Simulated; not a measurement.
# SCF settings and convergence: TlAgTe

The cell (12 atoms) is TlAgTe as an experimental structure (space group Pnma). Source: COD entry 1509556; the sample's temperature and pressure aren't taken into account, and it need not be the stable phase.

```xyz
12
Lattice="8.7750 0.0000 0.0000 0.0000 4.8670 0.0000 0.0000 0.0000 7.7630" Properties=species:S:1:pos:R:3 pbc="T T T"
Ag    1.4137    3.6502    4.4746
Ag    7.3613    1.2167    3.2884
Ag    5.8012    3.6502    7.1699
Ag    2.9738    1.2167    0.5931
Tl    4.2945    3.6502    2.5292
Tl    4.4805    1.2167    5.2338
Tl    8.6820    3.6502    1.3523
Tl    0.0930    1.2167    6.4107
Te    7.1367    3.6502    4.7160
Te    1.6383    1.2167    3.0470
Te    2.7492    3.6502    6.9285
Te    6.0258    1.2167    0.8345
```

Atoms are numbered from 1 in the order listed.

Theory: DFT, PBE, PAW, plane waves, scalar-relativistic.

```
Plane-wave cutoff : 420 eV
k-point mesh      : 3×5×3 (Γ-centred)
Occupations       : Fermi–Dirac smearing, 0.05 eV
Valence electrons : 192
Spin              : off
```

The starting density is a sum of atomic densities corrected by a trained network, so it is already close to self-consistency.

Gaps of semilocal functionals run low against measured ones.

Launched as:
```sh
dft run input.yaml --threads 2 --pin off --max-ram 5120MiB --backend cpu --events-out ev --progress --plain --runs-dir out
```

Machine: 2 threads of Arm Neoverse V1, with other jobs on the host.

Each row changes the named settings. The search for lower states is off throughout, and rows that name a mixer don't switch to direct minimisation unless they say so. “A, then B” is a new run with the settings A changed by B. Counts include iterations that the program adds to test a close or to solve more bands, and some failed runs stop two short of their limit.

```csv
settings,iteration limit,outcome,wall time (s),result against the default run
default SCF settings,default,converged in 7 iterations,24,reference
"Fermi–Dirac width 0.0005 eV, no switch to direct minimisation",70,converged in 7 iterations,15,"free energy unchanged, zero-width estimate unchanged"
"Broyden, β 0.1, history 3, no preconditioner",70,converged in 12 iterations,19,the same free energy
"cold smearing, width 0.3 eV",70,converged in 12 iterations,24,"free energy unchanged, zero-width estimate unchanged, the program narrowed the width to 0.085 eV on its way"
"linear mixing, β 0.2, no preconditioner",70,converged in 24 iterations,27,the same free energy
fixed occupations,70,converged in 7 iterations,14,"free energy unchanged, zero-width estimate unchanged"
"Fermi–Dirac width 0.01 eV, no switch to direct minimisation",70,converged in 7 iterations,15,"free energy unchanged, zero-width estimate unchanged"
"Broyden, β 1.0, history 8, no preconditioner",70,converged in 8 iterations,17,the same free energy
"Broyden, β 0.5, preconditioner Kerker",70,converged in 9 iterations,16,the same free energy
k-point mesh 2x3x2,70,converged in 7 iterations,10,"free energy shifted by -0.7 meV/atom, forces change by up to 0.047 eV/Å, pressure 2.0 GPa against 2.1"
```

With the default settings (MSR1 mixing, preconditioner Resta) the run converges, with a gap of 0.66 eV on the k-mesh. At the default threshold and band count the same state takes 7 iterations at best (“default SCF settings”) and 24 at worst (“linear mixing, β 0.2, no preconditioner”). All runs converged.
